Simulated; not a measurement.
# SrGaSiH, relaxed

Aim: in SrGaSiH, a crystal from a database, its volume scaled a little, relax cell and atoms, then read levels, charges and fields where it ends.

Program: an electronic-structure code. Level of theory: DFT, PBE, no spin polarisation, plane waves, PAW. These are calculated values, not measurements.

## 1. The system as given

The structure is trigonal, space group P3m1 (No. 156). The conventional cell has a = 4.202 Å, b = 4.202 Å, c = 5.020 Å, α = 90.00°, β = 90.00°, γ = 120.00°. Sr (site symmetry 3m) has 3 H at 2.47 Å as nearest neighbours. Ga (site symmetry 3m) has 1 H at 1.78 Å and 3 Si at 2.48 Å as nearest neighbours. H (site symmetry 3m) is surrounded by 1 Ga at 1.78 Å and 3 Sr at 2.47 Å. Si (site symmetry 3m) has 3 Ga at 2.48 Å as nearest neighbours.

Structure file:

```
CELL_PARAMETERS angstrom
2.10119 3.63936 0.00000
-2.10119 3.63936 0.00000
0.00000 0.00000 5.01955
ATOMIC_POSITIONS crystal
Sr 0.00000 0.00000 0.00000
Ga 0.66670 0.66660 0.54940
H 0.66670 0.66660 0.90310
Si 0.33330 0.33340 0.44440
```

The first density is read from a saved solution for the starting cell.

## 2. Relaxing

Input file input.yaml:

```yaml
crystal:
  lattice:
    - [2.101188, 3.639364, 0.0]
    - [-2.101188, 3.639364, 0.0]
    - [0.0, 0.0, 5.019553]
  atoms:
    - { symbol: Sr, position: [0.0, 0.0, 0.0] }
    - { symbol: Ga, position: [0.6667, 0.6666, 0.5494] }
    - { symbol: H, position: [0.6667, 0.6666, 0.9031] }
    - { symbol: Si, position: [0.3333, 0.3334, 0.4444] }
  symmetry: { tolerance: 0.0003 }
kpoints:
  mp_grid: { grid: [6, 6, 6], shift: [0, 0, 0] }
magnetization:
  spin_polarized: false
scf:
  occupations: { method: fermi_dirac }
  lower_state_search: "off"
hamiltonian:
  pseudopotentials: { kind: paw }
  xc: pbe
basis:
  ecutwfc: 420
  fft_grid_basis: typed
relax:
  max_steps: 80
  cell: { p_target: 0.0 }
output:
  forces: true
  stress: true
  eigenvalues: true
  bader: true
  populations: true
  elf: true
  write_potential: true
  volumetric_format: npy
  dos:
    e_range: [-12, 8]
    de: 0.05
    projected: { site_lists: { Ga: [Ga], H: [H], Si: [Si], Sr: [Sr] } }
  write_density: true
checkpoint:
  read: saved_state
```

The run is started by

```bash
$ dft run input.yaml --threads 2 --pin off --max-ram 3584MiB --backend cpu --events-out ev --progress --plain --runs-dir out
```

Output, shortened:

```text
Warning: the atoms were moved onto the symmetric positions of the space group found under crystal.symmetry.tolerance 3.0e-4 (fractional; no operation is sought that the atoms, as they stand in a round, miss by more than twice it, and no atom is moved by as much as it), and the run uses [...]
Warning: checkpoint.read: basis.xc_grid differs: saved 1, current 2 (points along each axis for each point of the dense box; where the key is left out runs that use forces, runs that use the stress, dielectric runs by a finite field, finite-displacement phonons, runs of [...]
Warning: RAYON_NUM_THREADS=2 ignored (pool sized by the plan → 2); use --threads N
[...]
Pseudopotentials: kind: paw
Pseudopotential: Sr, paw, valence charge 10, recommended cutoff 420 eV (normal), Sr.paw
Pseudopotential: Ga, paw, valence charge 13, recommended cutoff 420 eV (normal), Ga.paw
Pseudopotential: H, paw, valence charge 1, recommended cutoff 420 eV (normal), H.paw
Pseudopotential: Si, paw, valence charge 4, recommended cutoff 420 eV (normal), Si.paw
Functional definition: PBE
[...]
Crystal: 4 atoms, lattice volume = 76.769 Å³
Basis set: ecut = 420 eV, 1475 PW (Γ), exchange–correlation on 60×60×72 points (8 copies of the dense FFT grid, shifted against one another)
Bands: 18, of which v1, the nominal top of the filled ones, is band 14 counted from 1 (13 counted from 0)
Symmetry: 6 space group operations
Space group: P3m1 (ITA 156), of the structure as read, at distance tolerance 1.3e-3 Å
k-points: 34 of 216 (time reversal used)
[...]
SCF iter   1: F=—  HF=-7980.574103 eV  |F-HF|=—  |Δ(HF+E_count)|=         —  Δρ=4.52e-4  dr2=1.33e-4  ethr=7.15e-7  ⟨swp⟩=3.1  Hψ=5514  notcnv=0
[...]
relax step   1: F+E_penalty+E_count = -7980.57417629 eV  Δ(F+E_penalty+E_count) = +0.000e0 eV  max|allowed force component| = 1.410e-2 eV/Å  Δτ_max = 0.0000 Å  P = -0.553 GPa  Ω = 76.769 Å³  (5 SCF iters, dr2 threshold 1.00e-7 eV, accepted)
[...]
relax step   2: F+E_penalty+E_count = -7980.57468070 eV  Δ(F+E_penalty+E_count) = -5.044e-4 eV  max|allowed force component| = 7.679e-2 eV/Å  Δτ_max = 0.0159 Å  P = +0.304 GPa  Ω = 75.291 Å³  energy of the carried Pulay correction = +4.427e-4 eV  (5 SCF iters, dr2 threshold 4.00e-7 eV, accepted)
[...]
relax step   3: F+E_penalty+E_count = -7980.57216238 eV  Δ(F+E_penalty+E_count) = +2.518e-3 eV  max|allowed force component| = 1.565e-1 eV/Å  Δτ_max = 0.0435 Å  P = +0.289 GPa  Ω = 75.437 Å³  energy of the carried Pulay correction = +3.986e-4 eV  (6 SCF iters, dr2 threshold 3.69e-7 eV, [...]
SCF iter   1: F=—  HF=-7980.577651 eV  |F-HF|=—  |Δ(HF+E_count)|=         —  Δρ=1.58e-3  dr2=5.19e-3  ethr=1.64e-5  ⟨swp⟩=2.9  Hψ=4185  notcnv=0
```

## 3. More of the same log

The log, continued, shortened:

```text
[...]
SCF iter   2: F=—  HF=-7980.576347 eV  |F-HF|=—  |Δ(HF+E_count)|=   1.30e-3  Δρ=7.19e-4  dr2=7.69e-4  ethr=1.64e-5  ⟨swp⟩=2.0  Hψ=720  notcnv=0
[...]
relax step   4: F+E_penalty+E_count = -7980.57607723 eV  Δ(F+E_penalty+E_count) = -1.397e-3 eV  max|allowed force component| = 1.544e-2 eV/Å  Δτ_max = 0.0138 Å  P = -0.049 GPa  Ω = 75.893 Å³  energy of the carried Pulay correction = +2.615e-4 eV  (8 SCF iters, accepted)
[...]
relax step   6: F+E_penalty+E_count = -7980.57615083 eV  Δ(F+E_penalty+E_count) = -7.360e-5 eV  max|allowed force component| = 5.857e-4 eV/Å  Δτ_max = 0.0033 Å  P = -0.004 GPa  Ω = 75.837 Å³  energy of the carried Pulay correction = +2.782e-4 eV  (7 SCF iters, accepted)
[...]
    - [2.0969386332357844, 3.632004253118418, 1.5795347351282486e-18]
    - [-2.0969386332357844, 3.632004253118418, -1.5795347351282536e-18]
    - [3.773369505158661e-18, -3.1844804215097866e-33, 4.978722870108881]
  atoms:
    - { symbol: Sr, position: [-5.0832323599181467e-17, 3.695453579136701e-17, -0.0006111216535873078] }
    - { symbol: Ga, position: [0.6666666666666667, 0.6666666666666667, 0.5487867925056245] }
    - { symbol: H, position: [0.6666666666666667, 0.6666666666666667, 0.9040876454718852] }
    - { symbol: Si, position: [0.3333333333333333, 0.3333333333333333, 0.4446366836760774] }
--- Löwdin populations: 4 sites ---
  site symbol       q [e]
     0     Sr      8.2587
     1     Ga     13.4974
     2      H      1.3179
     3     Si      4.6667
  spilling = 0.009258 (of n_electrons = 28.000000)
--- Bader charges: 4 sites ---
  site symbol  charge [e]  shift [e]
     0     Sr      1.3679     0.0000
     1     Ga      0.1300     0.0027
     2      H     -0.5805     0.0007
     3     Si     -0.9174     0.0033
  estimated error of the sums over rays = 6.4e-4 e
```

Run time: 47 s. Hardware: 2 threads of Arm Neoverse V1, shared host; peak memory 0.41 GiB.

Relaxation path:

```csv
step,energy from step 1 (eV/cell),largest force component (eV/Å),pressure (GPa),volume (Å³)
1,0.0000,0.0141,-0.55,76.77
2,-0.0005,0.0768,0.30,75.29
3x,0.0020,0.1565,0.29,75.44
4,-0.0019,0.0154,-0.05,75.89
5x,-0.0019,0.0190,0.01,75.80
6,-0.0020,0.0006,0.00,75.84
7,-0.0017,0.0004,-0.01,75.84
```

Step 1 is the start. Step 7 repeats the geometry before on a plane-wave basis chosen anew for that cell, so the energy can jump there without any move; the table keeps such jumps. 2 steps were tried and not accepted (marked x).

| input's cell | before | after | change |
| --- | --- | --- | --- |
| a (Å) | 4.202 | 4.194 | -0.2 % |
| b (Å) | 4.202 | 4.194 | -0.2 % |
| c (Å) | 5.020 | 4.979 | -0.8 % |
| volume (Å³/atom) | 19.19 | 18.96 | -1.2 % |

## 4. Density of states

Counts of states in windows (eV from the Fermi level; tetrahedra), total and projected:

```csv
from,to,total,Ga s,Ga p,H s,Si s,Si p
-9.0,-8.0,1.15,0.37,0.15,0.08,0.37,0.11
-8.0,-7.0,0.23,0.07,0.03,0.02,0.06,0.03
-7.0,-6.0,1.05,0.17,0.25,0.16,0.29,0.12
-6.0,-5.0,0.87,0.07,0.22,0.27,0.17,0.07
-5.0,-4.0,0.50,0.03,0.16,0.16,0.02,0.10
-4.0,-3.0,1.31,0.09,0.43,0.27,0.03,0.42
-3.0,-2.0,1.40,0.07,0.52,0.06,0.04,0.66
-2.0,-1.0,2.32,0.03,0.37,0.15,0.04,1.48
-1.0,0.0,0.51,0.00,0.08,0.07,0.01,0.31
0.0,1.0,0.24,0.02,0.08,0.01,0.02,0.03
1.0,2.0,1.64,0.19,0.40,0.08,0.14,0.22
```

On the mesh the valence top lies at -0.16 eV and the conduction bottom at 0.29 eV on this scale. The bands computed are complete only to about 2.7 eV above the Fermi level.

## 5. Charges

Gathered by element (positive charge: electrons given up): Löwdin charges also hold the electrons that the projection spills.

```csv
element,atoms,Bader charge (e),Bader volume (Å³),Löwdin charge (e)
Sr,1,+1.37,19.4,+1.74
Ga,1,+0.13,18.8,-0.50
H,1,-0.58,8.7,-0.32
Si,1,-0.92,28.9,-0.67
```

The Löwdin projection spills 0.9 % of the electrons and depends on the orbitals chosen; where it disagrees with Bader's partition, neither is an observable.

## 6. Maps of the fields

Maps in the plane spanned by b and c at height 0.667 along a (axes of the input's cell), one cell: b runs left to right (13 points from zero), c bottom to top (15 points), 90° apart. These are the smooth PAW fields, not the true ones near the nuclei.

Valence density. Ten steps from '0' (0.06 e/Å³) to '9' (42.80 e/Å³), finer at the low end (step k begins (100^(k/10) - 1)/99 of the way up):
```
0000000123100
0000000122100
0000000111100
0000000111100
0000000133210
0000001378510
0000001499621
0000001256310
0000000122100
0000000000000
0000000000000
0000000000000
0000000000000
0000000000000
0000000011000
```

ELF. Ten even steps from '0' (0.00) to '9' (1.00):
```
0121005999971
0000006999971
0000014788852
2111222222222
4444432211223
5555542100023
6655642101023
6655653200124
6555653222235
5555554222234
3444332222223
1111111111111
0000000111100
0111001478610
0122002999950
```

Atoms within 0.2 Å of the plane, in fractions of b and c: Ga at (0.67, 0.55), H at (0.67, 0.90).

Along short contacts, where the density is least:

```csv
contact,length (Å),minimum at (fraction),density (e/Å³),ELF
Ga2–H3,1.769,0.57,0.508,0.42
Si4–Ga2,2.476,none clear,–,–
```

## 7. Summary of results

| quantity | value |
| --- | --- |
| moves | 3 |
| energy gained | 0.5 meV/atom |
| largest move | 0.00 Å |
| space group (0.01 Å), before / after | P3m1 / P3m1 |
| cell | a = 4.194 Å, b = 4.194 Å, c = 4.979 Å, α = 90.00°, β = 90.00°, γ = 60.00° |
| volume | 18.96 Å³/atom (-1.2 %) |
| pressure at the end | -0.01 GPa |
| formation energy (elements from separate runs) | -0.41 eV/atom |
| gap (mesh) | 0.44 eV, indirect |
| least direct gap | 1.08 eV |
| Bader charges | Sr +1.37, Ga +0.13, H -0.58, Si -0.92 e |

What this shows: The volume shrank by 1.2 %, and the atoms end where they began within the cell. The run held to 6 symmetry operations, so a lower structure without them is not ruled out. There is a gap of 0.44 eV, with the least direct gap at 1.08 eV. A semilocal functional usually gives too small a gap. Set against separate runs on the elements (Sr fcc, alpha-Ga (Cmce), H2 molecule, Si diamond), it forms at -0.41 eV per atom, which says nothing yet of rival compounds. Sr loses most charge (+1.37 e on average) and Si gains most (-0.92 e).

Keep in mind: a band edge lies within two smearing widths of the Fermi level.
